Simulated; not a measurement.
## One structure, 3 elements: BeSe, MgSe, CaSe

Plane-wave DFT with scalar-relativistic PAW potentials, cutoff 420 eV, Γ-centred meshes chosen by cell and gap, Gaussian smearing with energies taken to zero width. Every cell was relaxed (cell and atoms) in a run of its own, within the symmetry of its start. Functional: PBE.

All members share space group Fm-3m and the same sites; only the element on one set of sites changes (Be, Mg, Ca). Members needn't be the stable form of their composition. Energies over the elements, where given, are against the elements' standard states in the same functional (H₂, N₂, O₂ and halogens uncorrected, Hg as a solid). The first member:

Space group Fm-3m (No. 225). a = 4.920 Å, b = 4.920 Å, c = 4.920 Å, α = 90.00°, β = 90.00°, γ = 90.00°
| atom | site | symmetry | x | y | z |
| --- | --- | --- | --- | --- | --- |
| Be | 4a | m-3m | 0.0000 | 0.0000 | 0.0000 |
| Se | 4b | m-3m | 0.5000 | 0.0000 | 0.0000 |

Q: How do size, gap and binding change down the group?

A:
| compound | V (Å³/atom) | a (Å) | gap on mesh (eV) | energy over elements (eV/atom) |
| --- | --- | --- | --- | --- |
| BeSe | 14.89 | 4.920 | 0.00 | -0.249 |
| MgSe | 20.90 | 5.509 | 1.77 | -1.241 |
| CaSe | 26.44 | 5.958 | 2.08 | -2.031 |

Over the series the volume grows at each step down the group; a gap opens only for Mg, Ca (gaps under about 0.1 eV aren't resolved; a zero can be real, or an error of the semilocal functional, which closes small gaps); binding against the elements strengthens.

Cost: 7 timed runs behind this took 3.9 to 10 s of wall time each (median 4.8 s), on one thread of Arm Neoverse N1 or Intel Xeon 6975P-C (Granite Rapids), where recorded. Launch command of the longest: `dft run input.yaml --threads 1 --pin off --max-ram 1331MiB --backend cpu --events-out ev --progress --plain --runs-dir out`. Some hosts were shared, and the program was a development build.
